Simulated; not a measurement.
# NaScO2: densities and their differences, part 2 of 2

For NaScO2 at its listed geometry, this session asks how the density differs from that of free atoms, which states sit where, where a hole goes, where an added electron goes, how compression changes the bonding charge and how the functional moves the density.

DFT LDA, scalar-relativistic, plane waves, PAW. Earlier steps stand in the parts before.

### Step 7. The cell at 90 % of its volume

Fractional coordinates and the k mesh are kept.

The input, input.yaml:

```yaml
crystal:
  lattice:
    - [1.5283696958, 0.8824046553, 5.2361707625]
    - [-1.5283696958, 0.8824046553, 5.2361707625]
    - [0.0, -1.7648093107, 5.2361707625]
  atoms:
    - { symbol: Na, position: [0.5, 0.5, 0.5] }
    - { symbol: Sc, position: [0.0, 0.0, 0.0] }
    - { symbol: O, position: [0.262, 0.262, 0.262] }
    - { symbol: O, position: [0.738, 0.738, 0.738] }
basis:
  ecutwfc: 420
  fft_grid_basis: typed
kpoints:
  mp_grid: { grid: [12, 12, 12] }
hamiltonian:
  xc: lda
scf:
  occupations: { method: gaussian, width: 0.05 }
output:
  forces: true
  stress: true
  eigenvalues: true
  bader: true
  write_density: true
  volumetric_format: npy
  elf: true
```

Launch:

```
$ dft run input.yaml --threads 1 --pin off --max-ram 2560MiB --backend cpu --events-out ev --progress --plain --runs-dir out
```

Log, shortened:

```text
Warning: RAYON_NUM_THREADS=1 ignored (pool sized by the plan → 1); use --threads N
[...]
Pseudopotentials: kind: paw
Pseudopotential: Na, paw, valence charge 9, recommended cutoff 420 eV (normal), Na.paw
Pseudopotential: Sc, paw, valence charge 11, recommended cutoff 420 eV (normal), Sc.paw
Pseudopotential: O, paw, valence charge 6, recommended cutoff 420 eV (normal), O.paw
Functional definition: SPW92
[...]
Crystal: 4 atoms, lattice volume = 42.370 Å³
Basis set: ecut = 420 eV, 833 PW (Γ)
Bands: 20, of which v1, the nominal top of the filled ones, is band 16 counted from 1 (15 counted from 0)
Symmetry: 12 space group operations
Space group: R-3m (ITA 166), of the structure as read, at distance tolerance 3.5e-5 Å
k-points: 189 of 1728
[...]
SCF iter   1: F=—  HF=-4673.022829 eV  |F-HF|=—  |Δ(HF+E_count)|=         —  Δρ=1.93e-2  dr2=1.40e-1  ethr=1.77e-3  ⟨swp⟩=5.0  Hψ=15165  notcnv=0
[...]
Fermi energy:    9.828855 eV
[...]
--- Forces (eV/Å), atoms counted from 1 ---
  atom   1  Na     0.00000000     0.00000000     0.00000000
  atom   2  Sc    -0.00000000    -0.00000000    -0.00000000
  atom   3  O     -0.00000000    -0.00000000     0.39525210
  atom   4  O      0.00000000     0.00000000    -0.39525210
[...]
--- Stress (GPa, compression-positive) ---
        6.624961       0.000000      -0.000000
        0.000000       6.624961       0.000000
       -0.000000       0.000000       2.514261
  P = ⅓ Tr σ = 5.2547 GPa (52.547 kbar)
--- Band table (eV; the first three rows and the last of 189) ---
  k-point 0: bands = ["-40.1472", "-38.2515", "-17.4691", "-16.8856", "-16.8856", "-12.7560", "-12.5883", "-12.5883", "-8.3577", "-6.8588", "4.1041", "5.8541", "5.8541", "7.5938", "7.9110", "7.9110", "13.1067", "13.1067", "13.7386", "13.8214"]
[...]
--- Bader charges: 4 sites ---
  site symbol  charge [e]  shift [e]
     0     Na      0.8261     0.0007
     1     Sc      1.9124     0.0012
     2      O     -1.3692     0.0003
     3      O     -1.3692     0.0003
  estimated error of the sums over rays = 4.2e-4 e
```

Wall time 29 s (1 thread of AMD EPYC 9R45 (Zen 5), shared host); peak memory 0.49 GiB.

Deformation density at this volume.

Deformation density in a lattice plane of the grid's cell (edges 5.53 and 5.53 Å, at 0.000 of the third edge), which holds Sc.

Ten even steps from ' ' (-180.18 × 10⁻³ e/Å³) to '@' (110.07 × 10⁻³ e/Å³):
```
--::--======++++****++++++++++++++++++====------
--======++++++************++++++++==========----
--==++======++**##########**++++++============--
====++++==--==++##%%%%%%%%##****++++============
++++++++++==--==**##%%@@@@%%%%##**++++========++
++++******++======**##@@@@@@@@%%##**++++++==++++
++****######**++====**##@@@@@@@@%%##**++++++++++
++++**##%%%%%%##**++++**##@@@@@@@@%%##**++++++++
++++**##%%%%@@@@##**++++**##%%@@@@@@%%##**++++++
++++++**##%%@@@@@@%%##++++++##%%@@@@@@%%##**++++
++++++++**##%%@@@@@@%%##**++++**##@@@@%%%%##**++
++++++++++**##%%@@@@@@@@##**++++**##%%%%%%##**++
++++++++++++**##%%@@@@@@@@##**====++**######****
++++++==++++++**##%%@@@@@@@@##**======++******++
++++========++++**##%%%%@@@@%%##**==--==++++++++
==============++++****##%%%%%%%%##++==--==++++==
----============++++++**##########**++======++==
------==========++++++++************++++++======
--------====++++++++++++++++++****++++======--::
  ::==--====++++++++++++++++++++++++++====--==::
```
Columns run along the first of these edges and rows up along the second, over one cell in 24 and 20 even steps from the bottom left corner. Atoms in the plane (fractional): Sc at (0.00, 0.00).

O–Sc (2.09 Å): Δρ is +0.07 e/Å³ at the midpoint.
Na–O (2.31 Å): Δρ is +0.009 e/Å³ at the midpoint, with little build-up between the atoms.
Outside the cores the largest gain is 0.19 e/Å³, at the edge of the O core regions, and the largest loss 0.07 e/Å³, at the edge of the Sc core regions.
The rearranged charge, half the integral of |Δρ|, is about 0.24 e an atom.
Bader charges: Na +0.83, Sc +1.91 and O −1.37 e.

### Step 8. The same cell with PBEsol

The input, input.yaml:

```yaml
crystal:
  lattice:
    - [1.583, 0.9139454761, 5.4233333333]
    - [-1.583, 0.9139454761, 5.4233333333]
    - [0.0, -1.8278909523, 5.4233333333]
  atoms:
    - { symbol: Na, position: [0.5, 0.5, 0.5] }
    - { symbol: Sc, position: [0.0, 0.0, 0.0] }
    - { symbol: O, position: [0.262, 0.262, 0.262] }
    - { symbol: O, position: [0.738, 0.738, 0.738] }
basis:
  ecutwfc: 420
  fft_grid_basis: typed
kpoints:
  mp_grid: { grid: [12, 12, 12] }
hamiltonian:
  xc: pbesol
scf:
  occupations: { method: gaussian, width: 0.05 }
output:
  forces: true
  stress: true
  eigenvalues: true
  bader: true
  write_density: true
  volumetric_format: npy
```

Launch:

```
$ dft run input.yaml --threads 1 --pin off --max-ram 2560MiB --backend cpu --events-out ev --progress --plain --runs-dir out
```

Log, shortened:

```text
Warning: RAYON_NUM_THREADS=1 ignored (pool sized by the plan → 1); use --threads N
[...]
Pseudopotentials: kind: paw
Pseudopotential: Na, paw, valence charge 9, recommended cutoff 420 eV (normal), Na.paw
Pseudopotential: Sc, paw, valence charge 11, recommended cutoff 420 eV (normal), Sc.paw
Pseudopotential: O, paw, valence charge 6, recommended cutoff 420 eV (normal), O.paw
Functional definition: PBEsol
[...]
Crystal: 4 atoms, lattice volume = 47.078 Å³
Basis set: ecut = 420 eV, 907 PW (Γ), exchange–correlation on 80×80×80 points (8 copies of the dense FFT grid, shifted against one another)
Bands: 20, of which v1, the nominal top of the filled ones, is band 16 counted from 1 (15 counted from 0)
Symmetry: 12 space group operations
Space group: R-3m (ITA 166), of the structure as read, at distance tolerance 3.6e-5 Å
k-points: 189 of 1728
[...]
Fermi energy:    8.764112 eV
[...]
--- Forces (eV/Å), atoms counted from 1 ---
  atom   1  Na     0.00000000    -0.00000000    -0.00000000
  atom   2  Sc     0.00000000    -0.00000000    -0.00000000
  atom   3  O      0.00000000    -0.00000000     1.01431049
  atom   4  O      0.00000000     0.00000000    -1.01431049
[...]
--- Stress (GPa, compression-positive) ---
       -4.830349       0.000000       0.000000
        0.000000      -4.830349       0.000000
        0.000000       0.000000      -5.876994
  P = ⅓ Tr σ = -5.1792 GPa (-51.792 kbar)
--- Band table (eV; the first three rows and the last of 189) ---
  k-point 0: bands = ["-41.6661", "-40.0351", "-18.9234", "-18.5276", "-18.5276", "-13.8100", "-13.7059", "-13.7059", "-9.2548", "-8.1266", "3.5092", "5.1280", "5.1280", "6.6611", "6.9043", "6.9043", "11.7661", "11.7661", "12.0319", "12.2929"]
[...]
--- Bader charges: 4 sites ---
  site symbol  charge [e]  shift [e]
     0     Na      0.8457     0.0006
     1     Sc      1.9585     0.0002
     2      O     -1.4021     0.0002
     3      O     -1.4021     0.0002
  estimated error of the sums over rays = 4.9e-4 e
```

Run time: 26 s. Hardware: 1 thread of AMD EPYC 9R45 (Zen 5), shared host; peak memory 0.52 GiB.

Density with PBEsol less that of the base run, valid outside the PAW spheres.

The difference in a lattice plane of the grid's cell (edges 5.72 and 5.72 Å, at 0.000 of the third edge), which holds Sc.

Ten even steps from ' ' (-10.37 × 10⁻³ e/Å³) to '@' (7.29 × 10⁻³ e/Å³):
```
::  ::%%##====++++++++++++++++++++++++++==--##%%
@@++--++@@**====++++++++++++++++++++++++++==--**
==%%%%##@@%%++==++******++++++++++++++++++++==--
====**%%@@%%**====++********++++++++++++++++++==
++======++**++====++**##%%##**++++++++++++++++++
++++++========--====++**%%@@%%**++++++++++++++++
++++++++++++========++**##%%@@@@##++++++++++++++
++++++******++++++++++++**##%%@@@@##++++++++++++
++++++++****##****++++********%%@@%%##**++++++++
++++++++++**%%%%##**************##%%%%**++++++++
++++++++++**##%%@@%%********++++****##****++++++
++++++++++++++##@@@@%%##**++++++++++++******++++
++++++++++++++++##@@@@%%##**++========++++++++++
++++++++++++++++++**%%@@%%**++====--========++++
++++++++++++++++++++**##%%##**++====++**++======
====++++++++++++++++++********++====**%%@@%%**==
==--==++++++++++++++++++++******++==++%%@@##%%%%
@@**--==++++++++++++++++++++++++++====**@@++--++
::%%##--==++++++++++++++++++++++++++====##%%::  
  ..%%##====++++++++++++++++++++++++++====##%%..
```
Columns run along the first of these edges and rows up along the second, over one cell in 24 and 20 even steps from the bottom left corner. Atoms in the plane (fractional): Sc at (0.00, 0.00).

> What differs between the two levels of theory?

- PBEsol has more density at the edge of the O core regions (up to 0.01 e/Å³) and less at the edge of the Sc core regions (by 0.004 e/Å³).
- Bader charges are Na +0.84, Sc +1.94 and O −1.39 e with LDA and Na +0.85, Sc +1.96 and O −1.40 e with PBEsol.
- The gap on the mesh is 3.65 eV with LDA and 3.72 eV with PBEsol.

### Step 9. Summary of results

The summary covers parts 1 to 2.

```
                         quantity                                                      value
                  gap on the mesh                                                    3.65 eV
                         pressure                                                  -10.1 GPa
                    Bader charges                              Na +0.84, Sc +1.94, O -1.39 e
      the top of the valence band                                           O 2p (over 95 %)
the bottom of the conduction band                               Sc 3d (85 %) and O 2p (15 %)
                   at 90 % volume  5.3 GPa, gap 3.84 eV, Bader Na +0.83, Sc +1.91, O -1.37 e
                      with PBEsol                   gap 3.72 eV, -5.2 GPa, 26 s against 26 s
```

What this shows: In space (atomic cells sized by Bader volumes, not orbital character) the change of density that the hole brings, screening included, divides as O about 80 %, Sc about 15 % and Na about 10 %; this need not match the band edge's orbital character. In space (atomic cells sized by Bader volumes, not orbital character) the change of density that the added electron brings, screening included, divides as O about 55 %, Sc about 35 % and Na about 10 %; this need not match the band edge's orbital character. O–Sc goes from 2.17 to 2.09 Å with the volume, and the deformation density at its midpoint stays at +0.07 e/Å³. PBEsol has more density at the edge of the O core regions (up to 0.01 e/Å³) and less at the edge of the Sc core regions (by 0.004 e/Å³).

The gaps are Kohn-Sham values of a semilocal functional, not quasiparticle or optical gaps. Such gaps usually fall short of the measured ones.
